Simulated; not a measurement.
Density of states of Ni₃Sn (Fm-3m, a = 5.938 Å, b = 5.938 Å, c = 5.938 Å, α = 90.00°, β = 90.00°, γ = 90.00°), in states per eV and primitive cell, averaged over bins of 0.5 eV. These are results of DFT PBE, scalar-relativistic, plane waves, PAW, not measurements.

Plane waves to 420 eV, a k mesh through Γ of 12×12×12 on the computed 4-atom cell and Gaussian smearing (0.10 eV); no spin polarisation.

The cell is relaxed at this level. The states (both spins) are summed by tetrahedra on a 18×18×18 mesh at the self-consistent density. Energies are bin centres; the table starts no lower than −8 eV and ends at 6 eV, or lower where the solved bands end.

It is a metal at this level.

| E − E_F (eV) | total | Ni 3d | Sn 5p | Ni 4s | Sn 5s |
| --- | --- | --- | --- | --- | --- |
| -6.50 | 0.28 | 0.02 | 0.14 | 0.11 | 0.01 |
| -6.00 | 1.14 | 0.15 | 0.56 | 0.35 | 0.06 |
| -5.50 | 1.57 | 0.33 | 0.69 | 0.37 | 0.15 |
| -5.00 | 0.96 | 0.28 | 0.39 | 0.18 | 0.08 |
| -4.50 | 1.21 | 0.42 | 0.49 | 0.23 | 0.05 |
| -4.00 | 1.72 | 0.73 | 0.62 | 0.31 | 0.02 |
| -3.50 | 4.88 | 2.95 | 1.46 | 0.38 | 0.00 |
| -3.00 | 3.42 | 2.67 | 0.40 | 0.26 | 0.00 |
| -2.50 | 8.29 | 7.56 | 0.32 | 0.16 | 0.01 |
| -2.00 | 8.90 | 8.24 | 0.25 | 0.04 | 0.03 |
| -1.50 | 9.67 | 9.15 | 0.13 | 0.12 | 0.04 |
| -1.00 | 5.46 | 5.34 | 0.03 | 0.02 | 0.02 |
| -0.50 | 14.75 | 14.35 | 0.20 | 0.10 | 0.03 |
| 0.00 | 2.98 | 2.38 | 0.35 | 0.14 | 0.05 |
| 0.50 | 1.94 | 1.26 | 0.39 | 0.13 | 0.06 |
| 1.00 | 1.47 | 0.78 | 0.39 | 0.12 | 0.07 |
| 1.50 | 1.15 | 0.50 | 0.36 | 0.10 | 0.07 |
| 2.00 | 0.88 | 0.32 | 0.32 | 0.07 | 0.06 |
| 2.50 | 0.66 | 0.20 | 0.27 | 0.05 | 0.05 |
| 3.00 | 0.83 | 0.22 | 0.22 | 0.22 | 0.09 |
| 3.50 | 1.78 | 0.33 | 0.18 | 0.79 | 0.21 |
| 4.00 | 1.71 | 0.23 | 0.16 | 0.73 | 0.18 |
| 4.50 | 1.29 | 0.15 | 0.17 | 0.46 | 0.07 |
| 5.00 | 1.52 | 0.16 | 0.26 | 0.53 | 0.03 |
| 5.50 | 1.62 | 0.14 | 0.32 | 0.53 | 0.03 |

The columns after the total are the main Löwdin projections on the occupied valence shells of the potentials; 1 other is left out. The rest of the total lies in those, in shells that are empty in the free atom, which aren't projected, and between the atoms.

A ferromagnetic start lost its moments in a first run, so spin was left out; other magnetic orders weren't tried.

Run times: 3 timed runs behind this needed 6.6 s to 2.2 min of wall time each, on one thread of AMD EPYC 7R43 (Zen 3), where recorded. Among them: PBE single point, 2.2 min. Launch command of the longest: `dft run input.yaml --threads 1 --pin off --max-ram 2560MiB --backend cpu --events-out ev --progress --plain --runs-dir out`. Some hosts were shared, so the times are rough. The program was a development build.
